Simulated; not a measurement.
**NiSe (Sederholmite): convergence with xc grid**

Input of the first run (xc grid 1); the others differ in this setting and in those tied to it:

The input input.yaml:

```yaml
crystal:
  lattice:
    - [3.6613, 0.0, 0.0]
    - [-1.83065, 3.1707788109, 0.0]
    - [0.0, 0.0, 5.3562]
  atoms:
    - { symbol: Se, position: [0.667001, 0.332898, 0.750563] }
    - { symbol: Se, position: [0.347393, 0.674414, 0.24629] }
    - { symbol: Ni, position: [-0.006748, -0.008329, 0.490564], spin: 1.0 }
    - { symbol: Ni, position: [0.013938, 0.00965, 0.000103], spin: 1.0 }
hamiltonian:
  xc: pbe
  pseudopotentials: { kind: paw }
magnetization:
  spin_polarized: true
kpoints:
  mp_grid: { grid: [6, 6, 4] }
scf:
  occupations: { method: gaussian, width: 0.05 }
output:
  forces: true
  stress: true
  eigenvalues: true
basis:
  xc_grid: 1
```

Potentials or basis: built-in PAW.

Command:

```sh
$ dft run input.yaml --threads 2 --pin off --max-ram 5632MiB --backend cpu --events-out ev --progress --plain --runs-dir out
```

The cell isn't the ideal one: atoms moved at random, drawn with an rms of 0.05 Å.

Hardware: 2 threads of AMD EPYC 7R43 64-Core Processor (Zen 3), with other jobs on the host.

```tsv
xc grid	energy less the tightest run, at zero smearing (meV/atom)	SCF cycles	CPU time (s)	peak memory (GiB)
1	0.00	25	92	0.58
2	0.00	24	100	0.58
3	0.00	24	110	0.57
4	0.00	24	100	0.6
5	0.00	24	95	0.65
```

Against the tightest run, the energy stays within 1 meV/atom from 1 on. The tightest run that finished is the yardstick and may itself not be fully converged.

Caveat, for the tightest run too: the starting moments weren't kept.
